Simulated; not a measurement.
# O-17 NMR of the central transition in Sr₂ScSbO₆

Cell: a computed structure from the Materials Project (it need not be an observed phase).

```cif
data_Sr2ScSbO6
_symmetry_space_group_name_H-M 'P2_1/c'
_symmetry_Int_Tables_number 14
_cell_length_a 5.7720
_cell_length_b 5.7515
_cell_length_c 9.9636
_cell_angle_alpha 90.000
_cell_angle_beta 125.331
_cell_angle_gamma 90.000
loop_
_atom_site_label
_atom_site_type_symbol
_atom_site_symmetry_multiplicity
_atom_site_Wyckoff_symbol
_atom_site_fract_x
_atom_site_fract_y
_atom_site_fract_z
Sr Sr 4 e 0.7538 0.4894 0.2510
Sc Sc 2 b 0.5000 0.5000 0.5000
Sb Sb 2 c 0.0000 0.0000 0.5000
O9 O 4 e 0.2320 0.2272 0.4716
O13 O 4 e 0.8006 0.2374 0.0267
O17 O 4 e 0.7031 0.0050 0.2561
```

One atom of each set is listed.

All values are calculated (DFT, r2SCAN, plane waves and PAW, scalar-relativistic, 500 eV cutoff, Γ-centred 5×4×3 k-points, Fermi–Dirac smearing 0.02 eV), not measured.

O-17 has I = 5/2 and Q = -25.58 mb (Pyykkö 2018); at 23.5 T its Larmor frequency is ν₀ = 135.7 MHz. Only the quadrupole interaction is simulated: positions count from each site's isotropic chemical shift, and J coupling is left out, as are shift anisotropy and dipolar coupling, which fast spinning averages.

(1) What does the O-17 spectrum (fast magic-angle spinning) show for each site?

Results:

(1) 

| site | first shell | C_Q (MHz) | η | P_Q (MHz) | δ_QIS (ppm) | breadth (kHz) |
| --- | --- | --- | --- | --- | --- | --- |
| O9 | 1 Sb at 2.01 Å, 1 Sc at 2.10 Å, angle 165°; also 4 Sr at 2.65–3.17 Å | -4.74 | 0.08 | 4.74 | -7.32 | 2.18 |
| O13 | 1 Sb at 2.01 Å, 1 Sc at 2.10 Å, angle 165°; also 4 Sr at 2.64–3.18 Å | -4.70 | 0.08 | 4.71 | -7.22 | 2.15 |
| O17 | 1 Sb at 2.01 Å, 1 Sc at 2.10 Å, angle 163°; also 4 Sr at 2.60–3.18 Å | -4.78 | 0.11 | 4.79 | -7.47 | 2.24 |

δ_QIS = −(ν_Q²/30ν₀²)[I(I+1) − 3/4](1 + η²/3) × 10⁶ ppm with ν_Q = 3|C_Q|/[2I(2I−1)]; it falls as 1/B₀² in ppm, and the breadth as 1/B₀ in kHz.

At O9, O13 and O17 V_zz points along the line of its two bonds (within 9°) in each case.

At this cell the r2SCAN pressure is -5 GPa, so with r2SCAN the cell would shrink if it were relaxed. The entry's cell may itself be off. The largest force is 0.3 eV/Å, so the atoms aren't at the calculated equilibrium and relaxing them would move these values. Without spin–orbit coupling (the program notes it for Sb) the gradients can shift by some per cent, and by up to a factor of two, as the program warns.

Hardware: 1 thread of Intel Xeon Platinum 8488C (Sapphire Rapids) (x86_64; 64 cores open to the job, memory cap 2.5 GiB, no GPU), a shared host with a load of 0.6 a core. Wall time 2.1 min, CPU time 2 min, peak memory 1.5 GiB.
